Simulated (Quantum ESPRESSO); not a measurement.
# HfS2 (P-3m1) in Quantum ESPRESSO: further runs, part 2 of 4

Quantum ESPRESSO 7.5.

## (3) Phonons, LDA

The input, pw.in:

```
&CONTROL
  calculation = 'scf'
  prefix = 'pwscf'
  outdir = './tmp'
  pseudo_dir = './pseudo'
  tprnfor = .true.
  tstress = .true.
  disk_io = 'low'
/
&SYSTEM
  ibrav = 0
  nat = 3
  ntyp = 2
  ecutwfc = 58
  nbnd = 19
  occupations = 'smearing'
  smearing = 'fd'
  degauss = 0.00367493
/
&ELECTRONS
  conv_thr = 6d-10
  electron_maxstep = 120
  mixing_beta = 0.5
/
ATOMIC_SPECIES
Hf   178.4900 Hf.upf
S     32.0600 S.upf
CELL_PARAMETERS angstrom
   3.6396641800    0.0000000000    0.0000000000
  -1.8198320900    3.1520416411    0.0000000000
   0.0000000000    0.0000000000    6.0555624700
ATOMIC_POSITIONS crystal
Hf     0.0000000000    0.0000000000    0.0000000000
S      0.3333333333    0.6666666667    0.2360479500
S      0.6666666667    0.3333333333    0.7639520500
K_POINTS automatic
6 6 4 0 0 1
```

The input, relax.in:

```
&CONTROL
  calculation = 'relax'
  prefix = 'pwscf'
  outdir = './tmp'
  pseudo_dir = './pseudo'
  tprnfor = .true.
  tstress = .true.
  disk_io = 'low'
  nstep = 40
  forc_conv_thr = 0.0001
  etot_conv_thr = 1d-06
/
&SYSTEM
  ibrav = 0
  nat = 3
  ntyp = 2
  ecutwfc = 58
  nbnd = 19
  occupations = 'smearing'
  smearing = 'fd'
  degauss = 0.00367493
/
&ELECTRONS
  conv_thr = 6d-10
  electron_maxstep = 120
  mixing_beta = 0.5
/
&IONS
  ion_dynamics = 'bfgs'
/
ATOMIC_SPECIES
Hf   178.4900 Hf.upf
S     32.0600 S.upf
CELL_PARAMETERS angstrom
   3.6396641800    0.0000000000    0.0000000000
  -1.8198320900    3.1520416411    0.0000000000
   0.0000000000    0.0000000000    6.0555624700
ATOMIC_POSITIONS crystal
Hf     0.0000000000    0.0000000000    0.0000000000
S      0.3333333333    0.6666666667    0.2360479500
S      0.6666666667    0.3333333333    0.7639520500
K_POINTS automatic
6 6 4 0 0 1
```

The input, scf2.in:

```
&CONTROL
  calculation = 'scf'
  prefix = 'pwscf'
  outdir = './tmp'
  pseudo_dir = './pseudo'
  tprnfor = .true.
  tstress = .true.
  disk_io = 'low'
/
&SYSTEM
  ibrav = 0
  nat = 3
  ntyp = 2
  ecutwfc = 58
  nbnd = 19
  occupations = 'fixed'
/
&ELECTRONS
  conv_thr = 1d-13
  electron_maxstep = 120
  mixing_beta = 0.5
  startingpot = 'file'
  startingwfc = 'file'
/
ATOMIC_SPECIES
Hf   178.4900 Hf.upf
S     32.0600 S.upf
CELL_PARAMETERS angstrom
   3.6396641800    0.0000000000    0.0000000000
  -1.8198320900    3.1520416411    0.0000000000
   0.0000000000    0.0000000000    6.0555624700
ATOMIC_POSITIONS crystal
Hf     0.0000000000    0.0000000000    0.0000000000
S      0.3333333333    0.6666666667    0.2315779854
S      0.6666666667    0.3333333333    0.7684220146
K_POINTS automatic
6 6 4 0 0 1
```

The input, ph.in:

```
phonons of HfS2
&INPUTPH
  prefix = 'pwscf'
  outdir = './tmp'
  tr2_ph = 1d-16
  fildyn = 'dyn'
  niter_ph = 60
  alpha_mix(1) = 0.7
  epsil = .true.
/
0.0000000000 0.0000000000 0.0000000000
```

The input, dynmat.in:

```
&INPUT
  fildyn = 'dyn'
  asr = 'crystal'
  lperm = .true.
  filout = 'dynmat.disp'
  fileig = 'dynmat.eig'
/
```

The input, dynmat_lo.in:

```
&INPUT
  fildyn = 'dyn'
  asr = 'crystal'
  filout = 'dynmat_lo.disp'
  fileig = 'dynmat_lo.eig'
  q(1) = 0
  q(2) = 0
  q(3) = 1
/
```

Potentials or basis: PseudoDojo 0.4.1 SR LDA standard.

Command:

```bash
> OMP_NUM_THREADS=1 pw.x -in pw.in > pw.out
> OMP_NUM_THREADS=1 pw.x -in relax.in > relax.out
> OMP_NUM_THREADS=1 pw.x -in scf2.in > scf2.out
> OMP_NUM_THREADS=1 ph.x -in ph.in > ph.out
> OMP_NUM_THREADS=1 dynmat.x -in dynmat.in > dynmat.out
> OMP_NUM_THREADS=1 dynmat.x -in dynmat_lo.in > dynmat_lo.out
```

pw.out:

```text
This program is part of the open-source Quantum ESPRESSO suite
     for quantum simulation of materials; please cite
[... 9 lines left out ...]
     --------------------
     sticks:   dense  smooth     PW     G-vecs:    dense   smooth      PW
     Sum         757     757    223                27991    27991    4453

     Using Slab Decomposition

     bravais-lattice index     =            0
     lattice parameter (alat)  =       6.8780  a.u.
     unit-cell volume          =     468.8181 (a.u.)^3
     number of atoms/cell      =            3
     number of atomic types    =            2
     number of electrons       =        24.00
     number of Kohn-Sham states=           19
     kinetic-energy cutoff     =      58.0000  Ry
     charge density cutoff     =     232.0000  Ry
     scf convergence threshold =      6.0E-10
     mixing beta               =       0.5000
     number of iterations used =            8  plain     mixing
     Exchange-correlation= SLA  PW   NOGX NOGC
                           (   1   4   0   0   0   0   0)

     celldm(1)=   6.877968  celldm(2)=   0.000000  celldm(3)=   0.000000
     celldm(4)=   0.000000  celldm(5)=   0.000000  celldm(6)=   0.000000

     crystal axes: (cart. coord. in units of alat)
               a(1) = (   1.000000   0.000000   0.000000 )
               a(2) = (  -0.500000   0.866025   0.000000 )
               a(3) = (   0.000000   0.000000   1.663770 )

     reciprocal axes: (cart. coord. in units 2 pi/alat)
               b(1) = (  1.000000  0.577350 -0.000000 )
[... 182 lines left out ...]
     3.9704   4.1592   5.4195   5.8355   7.7023  10.0317  10.3866  11.8187
    12.1449  13.0208  13.3657

          k = 0.0000-0.5774 0.0751 (  3500 PWs)   bands (ev):

   -55.5004 -24.2499 -24.1255 -24.1014  -5.2428  -4.7812   1.6193   3.5015
     4.0011   4.0914   4.8489   5.2745   7.6661  10.3854  10.3890  12.4333
    12.8039  13.1801  14.0995

          k = 0.0000-0.5774 0.2254 (  3492 PWs)   bands (ev):

   -55.5004 -24.2499 -24.1256 -24.1014  -5.2840  -4.7245   1.5548   3.1821
     3.9241   4.1637   5.4027   5.4614   7.5607  10.3780  10.4175  12.1118
    12.4877  12.9356  13.8045

          k = 0.1667 0.2887 0.0751 (  3488 PWs)   bands (ev):
[... 55 lines left out ...]
   -55.5020 -24.2028 -24.1350 -24.0905  -5.3841  -5.0441   2.3494   2.9934
     4.0157   4.2461   5.3324   5.3603   7.7689  10.0490  10.1968  12.3419
    12.3468  12.9961  13.9713

          k =-0.1667 0.4811-0.0751 (  3488 PWs)   bands (ev):

   -55.5004 -24.2250 -24.1284 -24.1242  -5.1138  -4.9270   2.1270   3.1937
     3.8823   4.1327   4.4330   5.0468   8.6096   9.8194  10.3499  11.8614
    13.1089  13.6935  14.6988

          k =-0.1667 0.4811-0.2254 (  3496 PWs)   bands (ev):

   -55.5004 -24.2250 -24.1284 -24.1242  -5.1336  -4.9020   2.0742   2.9716
     3.9072   4.2756   4.5838   5.2090   8.4799   9.7364  10.3778  11.8876
    13.1832  13.5777  14.0235

     the Fermi energy is     6.9997 ev

!    total energy              =    -157.47632474 Ry
     estimated scf accuracy    <          6.3E-11 Ry
     smearing contrib. (-TS)   =      -0.00000013 Ry
     internal energy E=F+TS    =    -157.47632461 Ry

     The total energy is F=E-TS. E is the sum of the following terms:
     one-electron contribution =     -60.51672920 Ry
     hartree contribution      =      37.07717179 Ry
     xc contribution           =     -40.92002670 Ry
     ewald contribution        =     -93.11674049 Ry

     convergence has been achieved in  10 iterations

     Forces acting on atoms (cartesian axes, Ry/au):

     atom    1 type  1   force =     0.00000000    0.00000000    0.00000000
     atom    2 type  2   force =     0.00000000   -0.00000000   -0.01208440
     atom    3 type  2   force =     0.00000000   -0.00000000    0.01208440

     Total force =     0.017090     Total SCF correction =     0.000021

     Computing stress (Cartesian axis) and pressure

          total   stress  (Ry/bohr**3)                   (kbar)     P=      -45.37
  -0.00034601  -0.00000000   0.00000000          -50.90       -0.00        0.00
   0.00000000  -0.00034601   0.00000000            0.00      -50.90        0.00
  -0.00000000  -0.00000000  -0.00023331           -0.00       -0.00      -34.32

=------------------------------------------------------------------------------=
   JOB DONE.
=------------------------------------------------------------------------------=
```

scf2.out:

```text
This program is part of the open-source Quantum ESPRESSO suite
     for quantum simulation of materials; please cite
[... 9 lines left out ...]
     --------------------
     sticks:   dense  smooth     PW     G-vecs:    dense   smooth      PW
     Sum         757     757    223                27991    27991    4453
[... 271 lines left out ...]
  -0.00026231  -0.00000000  -0.00000000          -38.59       -0.00       -0.00
  -0.00000000  -0.00026231  -0.00000000           -0.00      -38.59       -0.00
  -0.00000000  -0.00000000  -0.00009394           -0.00       -0.00      -13.82

=------------------------------------------------------------------------------=
   JOB DONE.
=------------------------------------------------------------------------------=
```

Run time: 7.5 min. Hardware: 1 thread of AMD EPYC 7R13 (Zen 3), shared host; peak memory 0.1 GiB.

Results:

* Free energy: -2142.5830 eV
* Pressure after relaxing: -3.0 GPa
* Electronic dielectric tensor (diagonal): 12.08, 12.08, 4.62
* Born charges (mean of the diagonal): Hf +5.55; S -2.91 e
* Highest phonon frequency at Γ, LO-TO splitting left out: 314 cm⁻¹
* Static dielectric tensor (diagonal): 57.31, 57.31, 5.14

Step by step:
```csv
step,energy change (eV),largest force (eV/Å),pressure (GPa)
1,0.0000,0.3107,-4.54
2,-0.0035,0.2378,-4.19
3,-0.0063,0.1573,-3.80
4,-0.0083,0.0356,-3.21
5,-0.0084,0.0002,-3.03
6,-0.0084,0.0001,-3.03
```

Final structure:
```
Hf S
1.0
     3.63966    0.00000    0.00000
    -1.81983    3.15204    0.00000
     0.00000    0.00000    6.05556
Hf S
1 2
Direct
  0.00000 0.00000 0.00000
  0.33333 0.66667 0.23158
  0.66667 0.33333 0.76842
```

Levels at points of the mesh, in eV from the valence-band top:
| k point | band 8 | band 9 | band 10 | band 11 | band 12 | band 13 | band 14 | band 15 | band 16 | band 17 |
| --- | --- | --- | --- | --- | --- | --- | --- | --- | --- | --- |
| (0.00, 0.00, 0.12) | -2.83 | -2.83 | -0.25 | 0.00 | 0.00 | 1.92 | 1.92 | 2.76 | 5.54 | 5.76 |

Phonon frequencies in cm⁻¹ (negative: imaginary):
```tsv
q point	frequencies
(0.000, 0.000, 0.000)	1 2 2 138 138 261 261 293 314
```

Electronic dielectric tensor:
```
12.08  0.00  0.00
 0.00 12.08  0.00
 0.00  0.00  4.62
```

Born effective charge tensors (e):
atom 1, Hf
```
7.47 0.00 0.00
0.00 7.47 0.00
0.00 0.00 1.73
```
atom 2, S
```
-3.93  0.00  0.00
 0.00 -3.93  0.00
 0.00  0.00 -0.86
```
atom 3, S
```
-3.93  0.00  0.00
 0.00 -3.93  0.00
 0.00  0.00 -0.86
```

Optical modes at Γ, degenerate ones joined, polar ones without the macroscopic field:
```
cm⁻¹  components  symmetry  active in  IR intensity, summed ((D/Å)²/amu)
 138           2        Eu         IR                              56.46
 261           2        Eg      Raman                               0.00
 293           1       A2u         IR                               1.46
 314           1       A1g      Raman                               0.00
```

Zone-centre frequencies without and with the macroscopic field along z (cm⁻¹):
```csv
,optical modes in rising order
without,138 138 261 261 293 314
with the field,138 138 261 261 309 314
```

Static dielectric tensor, electrons and zone-centre modes:
```
57.31  0.00  0.00
 0.00 57.31  0.00
 0.00  0.00  5.14
```

Caveat: the mesh is thin for the dielectric tensor, Born charges and intensities, which usually come out too large; the cell is more than 3 GPa from zero pressure, which shifts response properties; the Born charges break their sum rule by 0.26 e, a sign of too thin a mesh.

[end of part 2 of 4]
